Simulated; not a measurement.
# GaSb: energy along a strain

GaSb, F-43m, a = 6.118 Å (as given, not relaxed at this level: -0.2 GPa). The program: PBEsol, PAW, 420 eV, Γ-centred 14×14×14 mesh on 2 atoms, Gaussian smearing 0.15 eV; no spin polarisation. Cell vectors (Å): 0.000 3.059 3.059; 3.059 0.000 3.059; 3.059 3.059 0.000. The cell is strained by x per cent times the pattern (0 0 0 0 1 0) in the order xx yy zz yz xz xy (engineering shears), with fractional coordinates held. y is the free energy over the start, V0 = 28.625 Å³/atom. Symmetry makes y even in x.

```
x (%) y (meV/atom)
-6.00         18.32
-3.00             ?
 0.00          0.00
 0.75          0.29
 1.50          1.14
 2.25          2.57
 3.75          7.14
 4.50         10.29
 5.25         14.02
```

Q: Fit y = c2 x² + c4 x⁴ to the other rows, get the stiffness along the pattern, and predict the missing energy.

A: Least squares on the rows shown. y = 0.50723 x² + 4.7208×10⁻⁵ x⁴. The clamped-ion stiffness p·C·p = 2 × 5.072 eV × 160.2 / 28.625 Å³ = 57 GPa, which is C55 in these axes (C44 of the cubic crystal). At x = -3.00 the fit asked for gives 4.57 meV/atom. The run gave 4.57 meV/atom, the same to the digits shown. Note that the gap is closed there and open in the run one row up.

The energy is almost purely harmonic over the whole range, with the quartic term adding very little even at the largest shear. The restoring force comes from the directional sp³ bonds: the shear bends the tetrahedral angles and, with the fractional coordinates held, also lengthens two of the four bonds around each atom and shortens the other two. In the real crystal the Ga and Sb sublattices shift against each other to relieve part of this stretching, so 57 GPa is an upper bound on the relaxed C44 at this level of theory, not a value to set directly against measured sound velocities.

The closed gap at -3.00 % disagrees with the known behaviour of GaSb, a direct-gap semiconductor that should keep its gap under so modest a shear. The likely cause is the semilocal functional, which places the Ga/Sb s-like conduction-band edge too low relative to the p-like valence top. The smooth energy curve therefore supports the elastic result, but not a strain-driven metal–insulator transition.

Run times: 9 of the runs behind this (PBEsol single point; inputs of 2 atoms) took 5.6 to 47 s of wall time each (median 33 s), on one thread of Intel Xeon 6975P-C (Granite Rapids) or Intel Xeon at 2.7 GHz. Launch command: `dft run input.yaml --threads 1 --pin off --max-ram 2560MiB --backend cpu --events-out ev --progress --plain --runs-dir out`. The hosts were shared, and the program was a development build.
